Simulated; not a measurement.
ScAl: enthalpy against pressure

ScAl, Pm-3m, a = 3.379 Å. The structure is a Materials Project entry; whether it is the stable form wasn't checked. The program: PBE, PAW, 420 eV, Γ-centred 12×12×12 mesh on 2 atoms, Gaussian smearing 0.10 eV; no spin polarisation. Cell and atoms are relaxed at each pressure, and no other structure is tried, so the rows at high pressure may lie past a change of phase. y is the enthalpy over the state at zero pressure; there V0 = 19.292 Å³/atom. The pressures are the targets, met within 0.05 GPa.

| P (GPa) | y (eV/atom) |
| --- | --- |
| -3.0 | -0.3688 |
| 0.0 | 0.0000 |
| 3.0 | 0.3543 |
| 8.0 | ? |
| 15.0 | 1.6681 |
| 30.0 | 3.1506 |
| 60.0 | 5.7870 |

Problem. Fit y = c1 P + c2 P² + c3 P³ to the other rows, say what c1 and c2 mean, and predict the missing value.

Solution. Least squares on the rows shown. y = 0.11943 P − 0.00058079 P² + 3.2983×10⁻⁶ P³. Since dH/dP = V, c1 is V0: 0.11943 eV/GPa × 160.2 = 19.133 Å³ against 19.292; c2 = −V0/(2B0) gives B0 = 103 GPa, where a Birch–Murnaghan fit to the volumes of the same runs (not shown) gives 76 GPa: a cubic over this range folds the higher terms into c2. Above P = −c2/(3 c3) = 59 GPa the cubic's slope, the volume, would rise with pressure, so the form fails there. At P = 8.0 the fit asked for gives 0.9200 eV/atom. The run gave 0.9194 eV/atom, so the fit is 0.0006 eV/atom too high, within the rms miss on the fitted rows (0.0030 eV/atom).

The mesh isn't the same in all rows (12×12×12, 14×14×14).

Timing: 7 of the runs behind this (inputs of 2 atoms) needed 4.8 to 16 s of wall time each (median 10 s), on 1 to 2 threads of AMD EPYC 7R43 (Zen 3), where recorded. For example: PBE cell relaxation, 4.8 s on 2 threads. Launch command of the longest: `dft run input.yaml --threads 1 --pin off --max-ram 1331MiB --backend cpu --events-out ev --progress --plain --runs-dir out`. Some hosts were shared, and the program was a development build.
